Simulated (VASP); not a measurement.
# SnPd3 (Atokite) (Pm-3m) in VASP: single point with LDA

Aim: the single point of SnPd3 (Atokite) with LDA.

Program: VASP 6.6.1. These are calculated values, not measurements. Logs are shortened: lines on timing, memory, paths and dates and some standing lists are left out, and cuts for length are marked.

## 1. The structure

The structure is cubic, space group Pm-3m (No. 221). The conventional cell has a = 3.967 Å, b = 3.967 Å, c = 3.967 Å, α = 90.00°, β = 90.00°, γ = 90.00°. Sn (site symmetry m-3m) has 12 Pd at 2.81 Å as nearest neighbours. Pd (site symmetry 4/mmm) has 4 Sn at 2.81 Å and 8 Pd at 2.81 Å as nearest neighbours.

## 2. Single point, LDA

The input, INCAR:

```
SYSTEM = SnPd3
ALGO     = Normal         ! electronic algorithm
EDIFF    = 1E-6           ! SCF threshold, eV
ENCUT    = 520            ! plane-wave cutoff, eV
ISIF     = 2              ! what is computed and relaxed
ISMEAR   = 0              ! smearing method
LASPH    = .TRUE.         ! aspherical terms in the spheres
LCHARG   = .FALSE.        ! write CHGCAR
LREAL    = .FALSE.        ! projectors in reciprocal space
LWAVE    = .FALSE.        ! write WAVECAR
NBANDS   = 30             ! bands
NELM     = 100            ! most SCF steps
PREC     = Accurate       ! precision mode
SIGMA    = 0.1            ! smearing width, eV
```

The input, KPOINTS:

```
k-points
0
G
  7 7 7
  0 0 0
```

The input, POSCAR:

```
SnPd3
1.0
    3.9670000000      0.0000000000      0.0000000000
    0.0000000000      3.9670000000      0.0000000000
    0.0000000000      0.0000000000      3.9670000000
Sn Pd
1 3
Direct
    0.0000000000      0.0000000000      0.0000000000
    0.5000000000      0.5000000000      0.0000000000
    0.0000000000      0.5000000000      0.5000000000
    0.5000000000      0.0000000000      0.5000000000
```

Potentials or basis: VASP PAW LDA potentials, release 64 (Sn_d, Pd).

Started as:

```console
$ cat potpaw_LDA.64/Sn_d/POTCAR potpaw_LDA.64/Pd/POTCAR > POTCAR
$ mpirun -np 1 vasp_std > vasp.out
```

OUTCAR:

```text
SYSTEM = SnPd3
   EDIFF = 1E-6
   ENCUT = 520
   ISIF = 2
   ISMEAR = 0
   LASPH = .TRUE.
   LREAL = .FALSE.
   NELM = 100
   PREC = Accurate

 ion  position               nearest neighbor table
   1  0.000  0.000  0.000-   2 2.81   3 2.81   4 2.81   3 2.81   4 2.81   2 2.81   3 2.81   3 2.81
                             2 2.81   4 2.81   4 2.81   2 2.81
   2  0.500  0.500  0.000-   1 2.81   3 2.81   4 2.81   3 2.81   4 2.81   1 2.81   4 2.81   4 2.81
                             1 2.81   3 2.81   3 2.81   1 2.81
   3  0.000  0.500  0.500-   1 2.81   2 2.81   4 2.81   1 2.81   2 2.81   1 2.81   4 2.81   1 2.81
                             2 2.81   4 2.81   2 2.81   4 2.81
   4  0.500  0.000  0.500-   1 2.81   2 2.81   3 2.81   1 2.81   2 2.81   2 2.81   3 2.81   2 2.81
                             1 2.81   3 2.81   1 2.81   3 2.81

  LATTYP: Found a simple cubic cell.
 ALAT       =     3.9670000000

  Lattice vectors:

 A1 = (   3.9670000000,   0.0000000000,   0.0000000000)
 A2 = (   0.0000000000,   3.9670000000,   0.0000000000)
 A3 = (   0.0000000000,   0.0000000000,   3.9670000000)

Analysis of symmetry for initial positions (statically):
=====================================================================
 Subroutine PRICEL returns:
 Original cell was already a primitive cell.

 Routine SETGRP: Setting up the symmetry group for a
 simple cubic supercell.

 Subroutine GETGRP returns: Found 48 space group operations
 (whereof 48 operations were pure point group operations)
 out of a pool of 48 trial point group operations.

The static configuration has the point symmetry O_h .

Analysis of symmetry for dynamics (positions and initial velocities):
=====================================================================
 Subroutine PRICEL returns:
 Original cell was already a primitive cell.

 Routine SETGRP: Setting up the symmetry group for a
 simple cubic supercell.

 Subroutine GETGRP returns: Found 48 space group operations
 (whereof 48 operations were pure point group operations)
 out of a pool of 48 trial point group operations.

The dynamic configuration has the point symmetry O_h .

 Subroutine INISYM returns: Found 48 space group operations
 (whereof 48 operations are pure point group operations),
 and found     1 'primitive' translations

----------------------------------------------------------------------------------------

                                     Primitive cell

  volume of cell :      62.4290

  direct lattice vectors                    reciprocal lattice vectors
     3.967000000  0.000000000  0.000000000     0.252079657  0.000000000  0.000000000
     0.000000000  3.967000000  0.000000000     0.000000000  0.252079657  0.000000000
     0.000000000  0.000000000  3.967000000     0.000000000  0.000000000  0.252079657

  length of vectors
     3.967000000  3.967000000  3.967000000     0.252079657  0.252079657  0.252079657

  position of ions in fractional coordinates (direct lattice)
     0.000000000  0.000000000  0.000000000
     0.500000000  0.500000000  0.000000000
     0.000000000  0.500000000  0.500000000
     0.500000000  0.000000000  0.500000000

  ion indices of the primitive-cell ions
   primitive index   ion index
                 1           1
                 2           2
                 3           3
                 4           4

----------------------------------------------------------------------------------------

 KPOINTS: k-points

Automatic generation of k-mesh.
 Grid dimensions read from file:
 generate k-points for:    7    7    7

 Generating k-lattice:

  Cartesian coordinates                     Fractional coordinates (reciprocal lattice)
     0.036011380  0.000000000  0.000000000     0.142857143  0.000000000  0.000000000
     0.000000000  0.036011380  0.000000000     0.000000000  0.142857143  0.000000000
     0.000000000  0.000000000  0.036011380     0.000000000  0.000000000  0.142857143

  Length of vectors
     0.036011380  0.036011380  0.036011380

  Shift w.r.t. Gamma in fractional coordinates (k-lattice)
     0.000000000  0.000000000  0.000000000

 Subroutine IBZKPT returns following result:
 ===========================================

 Found     20 irreducible k-points:

 Following reciprocal coordinates:
            Coordinates               Weight
  0.000000  0.000000  0.000000      1.000000
  0.142857  0.000000  0.000000      6.000000
  0.285714  0.000000  0.000000      6.000000
  0.428571  0.000000  0.000000      6.000000
  0.142857  0.142857  0.000000     12.000000
  0.285714  0.142857  0.000000     24.000000
[... 12 lines left out ...]
  0.428571  0.428571  0.285714     24.000000
  0.428571  0.428571  0.428571      8.000000
   k-points           NKPTS =     20   k-points in BZ     NKDIM =     20   number of bands    NBANDS=     30
   number of dos      NEDOS =    301   number of ions     NIONS =      4
   total plane-waves  NPLWV =  27000
   dimension x,y,z NGX =    30 NGY =   30 NGZ =   30
   dimension x,y,z NGXF=    60 NGYF=   60 NGZF=   60
   ions per type =               1   3
   NGX,Y,Z   is equivalent  to a cutoff of  12.57, 12.57, 12.57 a.u.
   NGXF,Y,Z  is equivalent  to a cutoff of  25.14, 25.14, 25.14 a.u.
 SYSTEM =  SnPd3
   PREC   = accura    normal or accurate (medium, high low for compatibility)
   ISTART =      0    job   : 0-new  1-cont  2-samecut
   ICHARG =      2    charge: 1-file 2-atom 10-const
   ISPIN  =      1    spin polarized calculation?
   LNONCOLLINEAR =      F non collinear calculations
   LSORBIT =      F    spin-orbit coupling
   LASPH  =      T    aspherical Exc in radial PAW
   ENCUT  =  520.0 eV  38.22 Ry    6.18 a.u.   7.38  7.38  7.38*2*pi/ulx,y,z
   NELM   =    100;   NELMIN=  2; NELMDL= -5     # of ELM steps
   EDIFF  = 0.1E-05   stopping-criterion for ELM
   LREAL  =      F    real-space projection
   EDIFFG = 0.1E-04   stopping-criterion for IOM
   NSW    =      0    number of steps for IOM
   IBRION =     -1    ionic relax: 0-MD 1-quasi-New 2-CG
   NFREE  =      0    steps in history (QN), initial steepest desc. (CG)
   ISIF   =      2    stress and relaxation
   ISYM   =      2    0-nonsym 1-usesym 2-fastsym
   POTIM  = 0.5000    time-step for ionic-motion
   TEBEG  =    0.0;   TEEND  =   0.0 temperature during run
   PSTRESS=    0.0 pullay stress
   NELECT =      44.0000    total number of electrons
   NUPDOWN=      -1.0000    fix difference up-down
   EMIN   =  10.00;   EMAX   =-10.00  energy-range for DOS
   EFERMI =   0.00;   METHOD = LEGACY
   ISMEAR =     0;   SIGMA  =   0.10  broadening in eV -4-tet -1-fermi 0-gaus
   EFERMI_NEDOS =   21; number of points for ismear=-14 and -15
   IALGO  =     38    algorithm
   IMIX   =      4    mixing-type and parameters
     AMIX     =   0.40;   BMIX     =  1.00
     AMIX_MAG =   1.60;   BMIX_MAG =  1.00
  volume/ion in A,a.u.               =      15.61       105.32
  Fermi-wavevector in a.u.,A,eV,Ry     =   1.456901  2.753145 28.879209  2.122562
  Thomas-Fermi vector in A             =   2.573766
   LORBIT       =      0    0 simple, 1 ext, 2 COOP (PROOUT), +10 PAW based schemes
   GGA     = CA    functional components
   LHFCALC =     F    Hartree Fock is set to
   AEXX    =    0.0000 exact exchange contribution
   IVDW    =     0    specifies the selected vdW correction
   LEPSILON=     F    determine dielectric tensor
   LRPA    =     F    only Hartree local field effects (RPA)
 non-spin polarized calculation
 Gauss-broadening in eV      SIGMA  =   0.10
  energy-cutoff  :      520.00
  volume of cell :       62.43
 maximum number of plane-waves:      1743
 NGX is ok and might be reduce to    30
   NGX = 15   NGY = 15   NGZ = 15

 number of electron      43.9999996 magnetization

 Free energy of the ion-electron system (eV)
  ---------------------------------------------------
  ext. energy  EPLUGINS =         0.00000000
  ---------------------------------------------------
  free energy    TOTEN  =       -26.13723127 eV

  energy without entropy =      -26.13267157  energy(sigma->0) =      -26.13495142

 E-fermi :  10.7510     XC(G=0): -13.2505

 val. band max:       10.7294361607   @ k =   0.4286   0.0000   0.0000
 cond. band min:      11.0245104074   @ k =   0.4286   0.4286   0.2857
 fundamental gap:      0.2950742468
 Fermi energy:        10.7510472456

 k-point     1 :       0.0000    0.0000    0.0000
  band No.  band energies     occupation
      1     -10.5207      2.00000
      2     -10.5207      2.00000
      3     -10.5033      2.00000
      4     -10.5033      2.00000
      5     -10.5033      2.00000
      6       0.2721      2.00000
[... 22 lines left out ...]
     29      19.8742      0.00000
     30      19.8742      0.00000

 k-point     2 :       0.1429    0.0000    0.0000
  band No.  band energies     occupation
      1     -10.5183      2.00000
      2     -10.5123      2.00000
      3     -10.5029      2.00000
      4     -10.5013      2.00000
      5     -10.5013      2.00000
      6       0.4735      2.00000
[... 22 lines left out ...]
     29      19.7702      0.00000
     30      20.2208      0.00000

 k-point     3 :       0.2857    0.0000    0.0000
  band No.  band energies     occupation
      1     -10.5132      2.00000
      2     -10.5018      2.00000
      3     -10.4968      2.00000
      4     -10.4968      2.00000
      5     -10.4937      2.00000
      6       1.0384      2.00000
[... 22 lines left out ...]
     29      18.9576      0.00000
     30      20.2120      0.00000

 k-point     4 :       0.4286    0.0000    0.0000
  band No.  band energies     occupation
      1     -10.5090      2.00000
      2     -10.5010      2.00000
      3     -10.4931      2.00000
      4     -10.4931      2.00000
      5     -10.4787      2.00000
      6       1.7422      2.00000
[... 484 lines left out ...]
     29      21.5759      0.00000
     30      21.9875      0.00000

 k-point    19 :       0.4286    0.4286    0.2857
  band No.  band energies     occupation
      1     -10.5147      2.00000
      2     -10.5075      2.00000
      3     -10.5073      2.00000
      4     -10.4719      2.00000
      5     -10.4584      2.00000
      6       2.3468      2.00000
[... 22 lines left out ...]
     29      22.1382      0.00000
     30      24.3077      0.00000

 k-point    20 :       0.4286    0.4286    0.4286
  band No.  band energies     occupation
      1     -10.5154      2.00000
      2     -10.5154      2.00000
      3     -10.5152      2.00000
      4     -10.4606      2.00000
      5     -10.4606      2.00000
      6       2.2291      2.00000
[... 22 lines left out ...]
     29      24.2772      0.00000
     30      24.2816      0.00000

------------------------ aborting loop because EDIFF is reached ----------------------------------------

  FORCE on cell =-STRESS in cart. coord.  units (eV):
  Direction    XX          YY          ZZ          XY          YZ          ZX
  --------------------------------------------------------------------------------------
  -------------------------------------------------------------------------------------
  Total       -1.3809465     -1.3809465     -1.3809465     -0.0000000      0.0000000     -0.0000000
  in kB      -35.4405819    -35.4405819    -35.4405819     -0.0000000      0.0000000     -0.0000000
  external PRESSURE =     -35.4405819 kB  Pullay stress =       0.0000000 kB

 VOLUME and BASIS-vectors are now :
 -----------------------------------------------------------------------------
  energy-cutoff  :      520.00
  volume of cell :       62.43
      direct lattice vectors                 reciprocal lattice vectors
     3.967000000  0.000000000  0.000000000     0.252079657  0.000000000  0.000000000
     0.000000000  3.967000000  0.000000000     0.000000000  0.252079657  0.000000000
     0.000000000  0.000000000  3.967000000     0.000000000  0.000000000  0.252079657

 POSITION                                       TOTAL-FORCE (eV/Angst)
 -----------------------------------------------------------------------------------
      0.00000      0.00000      0.00000         0.000000      0.000000      0.000000
      1.98350      1.98350      0.00000         0.000000      0.000000      0.000000
      0.00000      1.98350      1.98350         0.000000      0.000000      0.000000
      1.98350      0.00000      1.98350         0.000000      0.000000      0.000000
 -----------------------------------------------------------------------------------
    total drift:                                0.000000      0.000000     -0.000000

  FREE ENERGIE OF THE ION-ELECTRON SYSTEM (eV)
  ---------------------------------------------------
  free  energy   TOTEN  =       -26.1372312680 eV

  energy  without entropy=      -26.1326715734  energy(sigma->0) =      -26.13495142
```

Wall time 32 s (1 thread of Intel Xeon Platinum 8259CL at 2.50GHz (Skylake/Cascade Lake), shared host); peak memory 0.16 GiB.

Results:

* Free energy: -26.1372 eV
* Pressure: -3.5 GPa
* Band gap on the k mesh: none (metal or under the smearing width)
